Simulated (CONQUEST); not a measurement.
## Te2W under changes of volume

One of the cells (25.750 Å³/atom); the others are scaled copies at fixed shape and fractional positions:

```
W Te
1.0
     3.49600    0.00000    0.00000
     0.00000    6.28200    0.00000
     0.00000    0.00000   14.07000
W Te
4 8
Direct
  0.00000 0.90050 0.50000
  0.50000 0.09950 0.00000
  0.50000 0.54140 0.51490
  0.00000 0.45860 0.01490
  0.50000 0.80020 0.36000
  0.00000 0.19980 0.86000
  0.00000 0.85170 0.11070
  0.50000 0.14830 0.61070
  0.50000 0.35590 0.15510
  0.00000 0.64410 0.65510
  0.00000 0.29410 0.40350
  0.50000 0.70590 0.90350
```

| Property | Result |
| --- | --- |
| Program | CONQUEST 1.3 |
| Functional | PBE |
| Potentials or basis | PseudoDojo NC PBE, SZ, grid of 36 × 60 × 144 points |
| k mesh | 8 × 5 × 2 |
| Occupations | fermi-dirac, width 0.05 eV |
| Spin | no spin polarisation |

| volume (Å³/atom) | energy over the lowest point (meV/atom) | pressure (GPa) | largest force (eV/Å) |
| --- | --- | --- | --- |
| 24.205 | ? | ? | ? |
| 24.720 | 179.42 | 18.6 | 3.080 |
| 25.235 | 125.03 | 15.2 | 2.633 |
| 25.750 | 80.91 | 12.2 | 2.213 |
| 26.265 | 45.98 | 9.5 | 1.830 |
| 26.780 | 19.20 | 7.1 | 1.483 |
| 27.295 | 0.00 | 4.9 | 1.145 |

What does the run at 24.205 Å³/atom give?

Energy over the lowest point 245.02 meV/atom; pressure 22.3 GPa; largest force 3.561 eV/Å.

Worked out: A Birch-Murnaghan fit of order 3 (a polynomial in V^(-2/3)) to the other rows has no minimum within the range. It gives 245.14 meV/atom at 24.205 Å³/atom, against the run's 245.02, and -dE/dV = 22.3 GPa, against 22.3.

Energies are extrapolated to zero smearing.

Caveats: the atomic basis is small; the basis of atomic orbitals isn't converged, which shifts pressures, moduli and gaps; forces of over 1 eV/Å show positions far from the minimum, so gaps and moduli don't describe the material at rest; this functional lacks dispersion, which binds the layers, so the pressure and a relaxed spacing across them are unreliable (some runs).

Timing: 7 timed runs behind this (PBE equation of state) took 1.7 to 2.2 min of wall time each (median 2 min), on one thread of Intel Xeon Platinum 8375C (Ice Lake). Launch command: `Conquest`. The hosts were shared, so the times are rough.
